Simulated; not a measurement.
# ScB2 on a mismatched substrate

Level of theory: DFT PBEsol, scalar-relativistic, plane waves, PAW. Run with 420 eV cutoff, 18×18×16 k-mesh, Gaussian smearing of 0.10 eV, no spin polarisation.

Starting point, cell and atoms relaxed:

```xyz
3
Lattice="3.1260 0.0000 0.0000 -1.5630 2.7072 0.0000 0.0000 0.0000 3.4837" Properties=species:S:1:pos:R:3 pbc="T T T"
Sc    0.0000    0.0000    0.0000
B     0.0000    1.8048    1.7418
B     1.5630    0.9024    1.7418
```

The a-b plane is strained alike in both directions, as on a substrate, while c and the atoms relax within the symmetry that the strain leaves. Stress is positive in compression; energies are free energies at the smearing used, per atom. In a metal the modulus and the response of c depend on the k mesh and the smearing, and in simple metals such as Al they can be off by tens of per cent.

| strain (%) | c (Å) | σ in plane (GPa) | ΔE (meV/atom) |
| --- | --- | --- | --- |
| -4.5 | 3.5507 | 28.12 | 71.77 |
| -3.0 | 3.5284 | 17.69 | 30.71 |
| -1.5 | 3.5071 | 8.27 | 7.30 |
| +0.0 | 3.4837 | -0.08 | 0.00 |
| +1.5 | 3.4643 | -7.64 | 7.30 |
| +3.0 | 3.4457 | -14.50 | 28.06 |
| +4.5 | 3.4295 | -20.71 | 61.35 |

Problem. Get the biaxial modulus twice, from the stresses and from the energies of the innermost pair.

Solution. From stress: M = −Δσ/Δε = (8.27 − (-7.64)) / 0.030 = 530 GPa. Two in-plane directions each store σε/2, so the energy density is Mε²: M = (mean ΔE)/(V ε²) = 7.30 meV / (9.827 Å³ × 0.015²) × 0.16022 GPa Å³/meV = 529 GPa. The two agree.

Problem. How well does Mε², with M from the stresses, predict the outermost points?

Solution. 65.9 meV predicted against 71.8 computed at -4.5 %; 65.9 meV predicted against 61.4 computed at +4.5 %. Compression costs more than stretching, the usual sign of bonds that stiffen as they shorten.

Problem. How does c respond, and up to what thickness can a film with 1 % or 2 % misfit stay coherent on a thick substrate?

Solution. c answers with ε_c = −0.41 ε. In an isotropic solid that ratio is 2ν/(1 − ν), so ν = r/(2 + r) = 0.17. A film of thickness h stores Mε²h per area, 53.0 mJ/m² per nm at 1 %. The Matthews–Blakeslee balance for pure edge misfit dislocations, h = b/(8πf(1 + ν)) × (ln(h/b) + 1), with b taken as the in-plane vector a = 3.13 Å, solved by iteration, gives 3.7 nm at f = 1 % and 1.3 nm at 2 %. This is an isotropic estimate in which the moduli cancel; the real Burgers vector, glide system, anisotropy and slow kinetics can shift it by a factor of a few, mostly upward.

Wall times with 3 atoms in the input, where recorded: PBEsol single point, 6.1 s on one thread of Arm Neoverse V1; PBEsol cell relaxation (6 runs), 16 to 31 s each on one thread of Intel Xeon 6975P-C (Granite Rapids). Launch command: `dft run input.yaml --threads 1 --pin off --max-ram 2560MiB --backend cpu --events-out ev --progress --plain --runs-dir out`. This isn't a like-for-like benchmark. The hosts were shared with other jobs. The program was a development build.
